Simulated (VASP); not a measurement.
# IrO2 (Pa-3) in VASP: single point with PBEsol

Aim: the single point of IrO2 with PBEsol.

Everything below comes from runs of VASP 6.6.1. Logs are shortened: lines on timing, memory, paths and dates and some standing lists are left out, and cuts for length are marked.

**1. The structure**

The structure is cubic, space group Pa-3 (No. 205). Conventional cell: a = 4.876 Å, b = 4.876 Å, c = 4.876 Å, α = 90.00°, β = 90.00°, γ = 90.00°. Ir (site symmetry -3) has 6 O at 2.00 Å as nearest neighbours. Around O (site symmetry 3) lie 3 Ir at 2.00 Å.

Measurements of this composition are mostly on another form, of space group No. 136.

**2. Single point, PBEsol, non-collinear spin, zero start, spin-orbit coupling**

File INCAR:

```
SYSTEM = IrO2
PREC = Accurate
ENCUT = 520
EDIFF = 1E-6
ISMEAR = 0
SIGMA = 0.1
LREAL = .False.
LASPH = .True.
NELM = 60
ALGO = Normal
ISIF = 2
LWAVE = .False.
LCHARG = .True.
MAGMOM = 0 0 0 0 0 0 0 0 0 0 0 0 0 0 0 0 0 0 0 0 0 0 0 0 0 0 0 0 0 0 0 0 0 0 0 0
LORBIT = 11
LSORBIT = .True.
GGA_COMPAT = .False.
LMAXMIX = 4
GGA = PS
LVHAR = .True.
NBANDS = 106
```

File KPOINTS:

```
Automatic mesh
0
Gamma
  6 6 6
  0 0 0
```

File POSCAR:

```
IrO2
1.0
    4.8757200000      0.0000000000      0.0000000000
    0.0000000000      4.8757200000      0.0000000000
    0.0000000000      0.0000000000      4.8757200000
Ir O
4 8
Direct
    0.5000000000      0.5000000000      0.0000000000
    0.5000000000      1.0000000000      0.5000000000
    0.0000000000      0.5000000000      0.5000000000
    0.0000000000      1.0000000000      0.0000000000
    0.1504000000      0.8496000000      0.3496000000
    0.8496000000      0.3496000000      0.1504000000
    0.3496000000      0.1504000000      0.8496000000
    0.6504000000      0.6504000000      0.6504000000
    0.8496000000      0.1504000000      0.6504000000
    0.1504000000      0.6504000000      0.8496000000
    0.6504000000      0.8496000000      0.1504000000
    0.3496000000      0.3496000000      0.3496000000
```

Potentials or basis: VASP PAW PBE potentials, release 64 (Ir, O).

Started as:

```sh
cat potpaw_PBE.64/Ir/POTCAR potpaw_PBE.64/O/POTCAR > POTCAR
mpirun -np 1 vasp_ncl > vasp.out
```

OUTCAR:

```text
SYSTEM = IrO2
   PREC = Accurate
   ENCUT = 520
   EDIFF = 1E-6
   ISMEAR = 0
   LREAL = .False.
   LASPH = .True.
   NELM = 60
   ISIF = 2
   LORBIT = 11
   LSORBIT = .True.
   GGA = PS

 ion  position               nearest neighbor table
   1  0.500  0.500  0.000-   6 2.00   7 2.00   8 2.00  10 2.00  11 2.00  12 2.00
   2  0.500  0.000  0.500-   5 2.00   7 2.00   8 2.00   9 2.00  11 2.00  12 2.00
   3  0.000  0.500  0.500-   5 2.00   6 2.00   8 2.00   9 2.00  10 2.00  12 2.00
   4  0.000  0.000  0.000-   5 2.00   6 2.00   7 2.00   9 2.00  10 2.00  11 2.00
   5  0.150  0.850  0.350-   2 2.00   3 2.00   4 2.00
   6  0.850  0.350  0.150-   1 2.00   3 2.00   4 2.00
   7  0.350  0.150  0.850-   1 2.00   2 2.00   4 2.00
   8  0.650  0.650  0.650-   1 2.00   2 2.00   3 2.00
   9  0.850  0.150  0.650-   2 2.00   3 2.00   4 2.00
  10  0.150  0.650  0.850-   1 2.00   3 2.00   4 2.00
  11  0.650  0.850  0.150-   1 2.00   2 2.00   4 2.00
  12  0.350  0.350  0.350-   1 2.00   2 2.00   3 2.00

  LATTYP: Found a simple cubic cell.
 ALAT       =     4.8757200000

  Lattice vectors:

 A1 = (   4.8757200000,   0.0000000000,   0.0000000000)
 A2 = (   0.0000000000,   4.8757200000,   0.0000000000)
 A3 = (   0.0000000000,   0.0000000000,   4.8757200000)

Analysis of symmetry for initial positions (statically):
=====================================================================
 Subroutine PRICEL returns:
 Original cell was already a primitive cell.

 Routine SETGRP: Setting up the symmetry group for a
 simple cubic supercell.

 Subroutine GETGRP returns: Found 24 space group operations
 (whereof  6 operations were pure point group operations)
 out of a pool of 48 trial point group operations.

The static configuration has the point symmetry S_6 .
 The point group associated with its full space group is T_h .

Analysis of symmetry for dynamics (positions and initial velocities):
=====================================================================
 Subroutine PRICEL returns:
 Original cell was already a primitive cell.

 Routine SETGRP: Setting up the symmetry group for a
 simple cubic supercell.

 Subroutine GETGRP returns: Found 24 space group operations
 (whereof  6 operations were pure point group operations)
 out of a pool of 48 trial point group operations.

The dynamic configuration has the point symmetry S_6 .
 The point group associated with its full space group is T_h .

Analysis of structural, dynamic, and magnetic symmetry:
=====================================================================
 Subroutine PRICEL returns:
 Original cell was already a primitive cell.

 Routine SETGRP: Setting up the symmetry group for a
 simple cubic supercell.

 Subroutine GETGRP returns: Found 24 space group operations
 (whereof  6 operations were pure point group operations)
 out of a pool of 48 trial point group operations.

The overall configuration has the point symmetry S_6 .
 The point group associated with its full space group is T_h .

 Subroutine INISYM returns: Found 24 space group operations
 (whereof  6 operations are pure point group operations),
 and found     1 'primitive' translations

----------------------------------------------------------------------------------------

                                     Primitive cell

  volume of cell :     115.9088

  direct lattice vectors                    reciprocal lattice vectors
     4.875720000  0.000000000  0.000000000     0.205097914  0.000000000  0.000000000
     0.000000000  4.875720000  0.000000000     0.000000000  0.205097914  0.000000000
     0.000000000  0.000000000  4.875720000     0.000000000  0.000000000  0.205097914

  length of vectors
     4.875720000  4.875720000  4.875720000     0.205097914  0.205097914  0.205097914

  position of ions in fractional coordinates (direct lattice)
     0.500000000  0.500000000  0.000000000
     0.500000000  0.000000000  0.500000000
     0.000000000  0.500000000  0.500000000
[... 159 lines left out ...]
      4     -12.6638      1.00000
      5     -12.6638      1.00000
      6     -12.6638      1.00000
[... 2365 lines left out ...]
     95       9.1875      0.00000
     96       9.1875      0.00000
 [bands above 96 left out]

------------------------ aborting loop because EDIFF is reached ----------------------------------------

  FORCE on cell =-STRESS in cart. coord.  units (eV):
  Direction    XX          YY          ZZ          XY          YZ          ZX
  --------------------------------------------------------------------------------------
  -------------------------------------------------------------------------------------
  Total        1.3110264      1.3110264      1.3110264     -0.0000000      0.0000000     -0.0000000
  in kB       18.1219838     18.1219838     18.1219838     -0.0000000      0.0000000     -0.0000000
  external PRESSURE =      18.1219838 kB  Pullay stress =       0.0000000 kB

 VOLUME and BASIS-vectors are now :
 -----------------------------------------------------------------------------
  energy-cutoff  :      520.00
  volume of cell :      115.91
      direct lattice vectors                 reciprocal lattice vectors
     4.875720000  0.000000000  0.000000000     0.205097914  0.000000000  0.000000000
     0.000000000  4.875720000  0.000000000     0.000000000  0.205097914  0.000000000
     0.000000000  0.000000000  4.875720000     0.000000000  0.000000000  0.205097914

 POSITION                                       TOTAL-FORCE (eV/Angst)
 -----------------------------------------------------------------------------------
      2.43786      2.43786      0.00000         0.000000     -0.000000      0.000000
      2.43786      0.00000      2.43786         0.000000     -0.000000      0.000000
      0.00000      2.43786      2.43786         0.000000     -0.000000      0.000000
      0.00000      0.00000      0.00000         0.000000     -0.000000      0.000000
      0.73331      4.14241      1.70455         0.013089     -0.013089     -0.013089
      4.14241      1.70455      0.73331        -0.013089     -0.013089      0.013089
      1.70455      0.73331      4.14241        -0.013089      0.013089     -0.013089
      3.17117      3.17117      3.17117         0.013089      0.013089      0.013089
      4.14241      0.73331      3.17117        -0.013089      0.013089      0.013089
      0.73331      3.17117      4.14241         0.013089      0.013089     -0.013089
      3.17117      4.14241      0.73331         0.013089     -0.013089      0.013089
      1.70455      1.70455      1.70455        -0.013089     -0.013089     -0.013089
 -----------------------------------------------------------------------------------
    total drift:                                0.000000      0.000000     -0.000000

  FREE ENERGIE OF THE ION-ELECTRON SYSTEM (eV)
  ---------------------------------------------------
  free  energy   TOTEN  =       -92.2128037847 eV

  energy  without entropy=      -92.1618521988  energy(sigma->0) =      -92.18732799

 Spin-Orbit-Coupling matrix elements

 Ion:    1  E_soc:     -0.9522254
 l=   1
     0.0000000    -0.0285161    -0.0285161
    -0.0285161     0.0000000    -0.0285161
    -0.0285161    -0.0285161     0.0000000
 l=   2
     0.0000000    -0.0256962     0.0000000    -0.0256962    -0.1044919
    -0.0256962     0.0000000    -0.0811224    -0.0256962    -0.0233695
     0.0000000    -0.0811224     0.0000000    -0.0756154     0.0000000
    -0.0256962    -0.0256962    -0.0756154     0.0000000    -0.0288765
    -0.1044919    -0.0233695     0.0000000    -0.0288765     0.0000000
 l=   3
     0.0000000     0.0000000     0.0000000     0.0000000     0.0000000     0.0000000     0.0000000
     0.0000000     0.0000000     0.0000000     0.0000000     0.0000000     0.0000000     0.0000000
     0.0000000     0.0000000     0.0000000     0.0000000     0.0000000     0.0000000     0.0000000
     0.0000000     0.0000000     0.0000000     0.0000000     0.0000000     0.0000000     0.0000000
[... 209 lines left out ...]
 l=   2
     0.0000000     0.0000000     0.0000000     0.0000000     0.0000000
     0.0000000     0.0000000     0.0000000     0.0000000     0.0000000
     0.0000000     0.0000000     0.0000000     0.0000000     0.0000000
     0.0000000     0.0000000     0.0000000     0.0000000     0.0000000
     0.0000000     0.0000000     0.0000000     0.0000000     0.0000000
 l=   3
     0.0000000     0.0000000     0.0000000     0.0000000     0.0000000     0.0000000     0.0000000
     0.0000000     0.0000000     0.0000000     0.0000000     0.0000000     0.0000000     0.0000000
     0.0000000     0.0000000     0.0000000     0.0000000     0.0000000     0.0000000     0.0000000
     0.0000000     0.0000000     0.0000000     0.0000000     0.0000000     0.0000000     0.0000000
     0.0000000     0.0000000     0.0000000     0.0000000     0.0000000     0.0000000     0.0000000
     0.0000000     0.0000000     0.0000000     0.0000000     0.0000000     0.0000000     0.0000000
     0.0000000     0.0000000     0.0000000     0.0000000     0.0000000     0.0000000     0.0000000

 total charge

# of ion       s       p       d       tot
------------------------------------------
    1        0.613   0.826   6.870   8.308
    2        0.613   0.826   6.870   8.308
    3        0.613   0.826   6.870   8.308
    4        0.613   0.826   6.870   8.308
    5        1.554   3.431   0.000   4.985
    6        1.554   3.431   0.000   4.985
    7        1.554   3.431   0.000   4.985
    8        1.554   3.431   0.000   4.985
    9        1.554   3.431   0.000   4.985
   10        1.554   3.431   0.000   4.985
   11        1.554   3.431   0.000   4.985
   12        1.554   3.431   0.000   4.985
--------------------------------------------------
tot         14.885  30.747  27.478  73.110

 magnetization (x)

# of ion       s       p       d       tot
------------------------------------------
    1       -0.000  -0.000  -0.000  -0.000
    2        0.000   0.000   0.000   0.000
    3        0.000   0.000   0.000   0.000
    4       -0.000  -0.000  -0.000  -0.000
    5        0.000  -0.000   0.000  -0.000
    6       -0.000   0.000   0.000   0.000
    7       -0.000   0.000   0.000   0.000
    8        0.000  -0.000   0.000  -0.000
    9        0.000  -0.000   0.000  -0.000
   10       -0.000   0.000   0.000   0.000
   11       -0.000   0.000   0.000   0.000
   12        0.000  -0.000   0.000  -0.000
--------------------------------------------------
tot          0.000  -0.000  -0.000   0.000

 magnetization (y)

# of ion       s       p       d       tot
------------------------------------------
    1        0.000   0.000   0.000   0.000
    2        0.000   0.000   0.000   0.000
    3       -0.000  -0.000  -0.000  -0.000
    4       -0.000  -0.000  -0.000  -0.000
    5       -0.000   0.000   0.000   0.000
    6       -0.000   0.000   0.000   0.000
    7        0.000  -0.000   0.000  -0.000
    8        0.000  -0.000   0.000  -0.000
    9       -0.000   0.000   0.000   0.000
   10       -0.000   0.000   0.000   0.000
   11        0.000  -0.000   0.000  -0.000
   12        0.000  -0.000   0.000  -0.000
--------------------------------------------------
tot         -0.000  -0.000   0.000  -0.000

 magnetization (z)

# of ion       s       p       d       tot
------------------------------------------
    1        0.000   0.000   0.000   0.000
    2       -0.000  -0.000  -0.000  -0.000
    3        0.000   0.000   0.000   0.000
    4       -0.000  -0.000  -0.000  -0.000
    5       -0.000   0.000   0.000   0.000
    6        0.000  -0.000   0.000  -0.000
    7       -0.000   0.000   0.000   0.000
    8        0.000  -0.000   0.000  -0.000
    9       -0.000   0.000   0.000   0.000
   10        0.000  -0.000   0.000  -0.000
   11       -0.000   0.000   0.000   0.000
   12        0.000  -0.000   0.000  -0.000
--------------------------------------------------
tot          0.000   0.000  -0.000   0.000
```

It took 6.4 min on 1 thread of AMD EPYC 9R45 (Zen 5), shared host; peak memory 0.6 GiB.

What came out:

```
Free energy                                           : -92.2128 eV
Pressure                                              : 1.8 GPa
Largest force                                         : 0.023 eV/Å
Net moment                                            : 0.00 μB per cell
Valence electrons inside the program's atomic spheres : Ir 8.31; O 4.99
```

Forces on the atoms (eV/Å):
```
Ir   0.000  0.000  0.000
Ir   0.000  0.000  0.000
Ir   0.000  0.000  0.000
Ir   0.000  0.000  0.000
O    0.013 -0.013 -0.013
O   -0.013 -0.013  0.013
O   -0.013  0.013 -0.013
O    0.013  0.013  0.013
O   -0.013  0.013  0.013
O    0.013  0.013 -0.013
O    0.013 -0.013  0.013
O   -0.013 -0.013 -0.013
```

Moments on the atoms (μB; x, y, z):
```
Ir  0.00 0.00 0.00
Ir  0.00 0.00 0.00
Ir  0.00 0.00 0.00
Ir  0.00 0.00 0.00
O   0.00 0.00 0.00
O   0.00 0.00 0.00
O   0.00 0.00 0.00
O   0.00 0.00 0.00
O   0.00 0.00 0.00
O   0.00 0.00 0.00
O   0.00 0.00 0.00
O   0.00 0.00 0.00
```

Caveat: the PAW data sets were made with another functional, which shifts forces and pressure a little.
